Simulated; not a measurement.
All numbers below come from DFT PBEsol, scalar-relativistic, plane waves, PAW. Settings: cutoff 420 eV, Γ-centred meshes no coarser than 0.19 Å⁻¹ for metals and 0.3 Å⁻¹ for insulators (2π included), Gaussian smearing.

These are static lattice energies at zero pressure. The comparison covers the computed candidates alone. For metals, differences of a few meV/atom aren't resolved. Weakly bound directions are ill-defined at this level, which has no dispersion term (C P6_3/mmc). No run is spin-polarised.

25 distinct structures were compared, and only named types are asked about.

Q: Which is lower for C, the graphite or the diamond structure, and by how much?

A: The graphite structure, by 23 meV/atom. It takes 9.6 Å³/atom against 5.6.

Cost: 45 of the runs behind this (PBEsol cell relaxation) took 1.2 s to 9.2 min of wall time each (median 37 s), on 1 to 4 threads of various Arm Neoverse and Intel Xeon processors (where recorded). Some shared hosts; development build.
